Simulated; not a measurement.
A relaxation computed with an electronic-structure code, from input to last step.

```yaml
crystal:
  lattice:
    - [1.5249499837, 0.8804302836, 5.5539526748]
    - [-1.5249499837, 0.8804302836, 5.5539526748]
    - [0.0, -1.7608605671, 5.5539526748]
  atoms:
    - { symbol: Sc, position: [0.5, 0.5, 0.5] }
    - { symbol: Cu, position: [0.0, 0.0, 0.0] }
    - { symbol: O, position: [0.1057746442, 0.1057746442, 0.1057746442] }
    - { symbol: O, position: [0.8942253558, 0.8942253558, 0.8942253558] }
basis:
  ecutwfc: 500
kpoints:
  mp_grid: { grid: [12, 12, 12] }
hamiltonian:
  xc: r2scan
scf:
  occupations: { method: gaussian, width: 0.02 }
output:
  forces: true
  stress: true
  eigenvalues: true
  write_density: true
  write_potential: true
  elf: true
  volumetric_format: npy
relax:
  adjacent_minimum: "off"
  f_tol: 0.01
  max_steps: 30
  cell: { stress_tol: 0.1, fix: [volume] }
```

```bash
dft run input.yaml --threads 1 --pin off --max-ram 2560MiB --backend cpu --events-out ev --progress --plain --runs-dir out
```

Theory: DFT r2SCAN, scalar-relativistic, plane waves, PAW.

The volume is held at 0.88 times that of the relaxed cell.

Of 5 frames 4 are shown, positions in Å and forces in eV/Å; the SCF threshold varies from step to step. Steps run on the plane waves of an earlier cell, with a Pulay correction in the pressure. The basis is chosen afresh for the last frame, the zero of the energies, and at times for earlier ones too; energy and pressure can step there, also at an unchanged geometry. Where two frames share a geometry here, they differ by under 2 meV/atom and 0.3 GPa.

```xyz
4
Lattice="1.5250 0.8804 5.5540 -1.5250 0.8804 5.5540 0.0000 -1.7609 5.5540" Properties=species:S:1:pos:R:3:forces:R:3 pbc="T T T" step=1 free_energy_over_end_meV_per_atom=1.01 pressure_GPa=24.20
Sc    0.0000    0.0000    8.3309    0.0000    0.0000    0.0000
Cu    0.0000    0.0000    0.0000    0.0000    0.0000    0.0000
O     0.0000    0.0000    1.7624    0.0000    0.0000   -0.0610
O     0.0000    0.0000   14.8995    0.0000    0.0000    0.0610
4
Lattice="1.5201 0.8777 5.5891 -1.5201 0.8777 5.5891 0.0000 -1.7553 5.5891" Properties=species:S:1:pos:R:3:forces:R:3 pbc="T T T" step=2 free_energy_over_end_meV_per_atom=0.10 pressure_GPa=23.49
Sc    0.0000    0.0000    8.3837    0.0000    0.0000    0.0000
Cu    0.0000    0.0000    0.0000    0.0000    0.0000    0.0000
O     0.0000    0.0000    1.7649    0.0000    0.0000    0.0717
O     0.0000    0.0000   15.0025    0.0000    0.0000   -0.0717
4
Lattice="1.5189 0.8770 5.5979 -1.5189 0.8770 5.5979 0.0000 -1.7539 5.5979" Properties=species:S:1:pos:R:3:forces:R:3 pbc="T T T" step=3 free_energy_over_end_meV_per_atom=0.02 pressure_GPa=23.33
Sc    0.0000    0.0000    8.3969    0.0000    0.0000    0.0000
Cu    0.0000    0.0000    0.0000    0.0000    0.0000    0.0000
O     0.0000    0.0000    1.7676    0.0000    0.0000    0.0252
O     0.0000    0.0000   15.0262    0.0000    0.0000   -0.0252
4
Lattice="1.5188 0.8769 5.5992 -1.5188 0.8769 5.5992 0.0000 -1.7537 5.5992" Properties=species:S:1:pos:R:3:forces:R:3 pbc="T T T" step=5 free_energy_over_end_meV_per_atom=0.00 pressure_GPa=23.32
Sc    0.0000    0.0000    8.3988    0.0000    0.0000    0.0000
Cu    0.0000    0.0000    0.0000    0.0000    0.0000    0.0000
O     0.0000    0.0000    1.7685    0.0000    0.0000   -0.0003
O     0.0000    0.0000   15.0291    0.0000    0.0000    0.0003
```

Time: 91 s on 1 thread of Intel(R) Xeon(R) Platinum 8488C (Sapphire Rapids) (shared host), peak memory 0.71 GiB.